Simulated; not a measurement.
Substitutions in Hg

Method: DFT PBE, scalar-relativistic, plane waves, PAW. Run with 420 eV cutoff, 16×16×16 k-mesh, Gaussian smearing of 0.10 eV, no spin polarisation.

Starting point, cell and atoms relaxed:

```
Hg
1.0
    -1.98302    1.98302    1.85298
     1.98302   -1.98302    1.85298
     1.98302    1.98302   -1.85298
Hg
1
Direct
  0.00000 0.00000 0.00000
```

Each substitution replaces an element on all its sites; cell and atoms are then relaxed within the symmetry of the start. The crystals needn't be the stable forms of their compositions. Lengths are those of the primitive cell. Mesh and smearing follow each crystal's size and gap, and all runs are without spin polarisation.

Spin-orbit coupling is left out, which matters for the bands and energies of heavy elements.

(1) Give the relaxed structure after Hg→Zn.

(2) Give the relaxed structure after Hg→Cd.

Answers

(1)
```
Zn
1.0
    -1.72606    1.72606    1.30234
     1.72606   -1.72606    1.30234
     1.72606    1.72606   -1.30234
Zn
1
Direct
  0.00000 0.00000 0.00000
```
It takes space group I4/mmm (No. 139, tetragonal). Conventional cell: a = 3.452 Å, b = 3.452 Å, c = 2.605 Å, α = 90.00°, β = 90.00°, γ = 90.00°. Around Zn (site symmetry 4/mmm) lie 10 Zn at 2.60 to 2.77 Å.

(2)
```
Cd
1.0
    -1.97990    1.97990    1.48287
     1.97990   -1.97990    1.48287
     1.97990    1.97990   -1.48287
Cd
1
Direct
  0.00000 0.00000 0.00000
```
It takes space group I4/mmm (No. 139, tetragonal). Conventional cell: a = 3.960 Å, b = 3.960 Å, c = 2.966 Å, α = 90.00°, β = 90.00°, γ = 90.00°. Cd (site symmetry 4/mmm) is surrounded by 10 Cd at 2.97 to 3.17 Å.

Cost: 5 of the runs behind this (PBE cell relaxation) took 10 to 69 s of wall time each (median 45 s), on one thread (processor not recorded). The program was a development build.
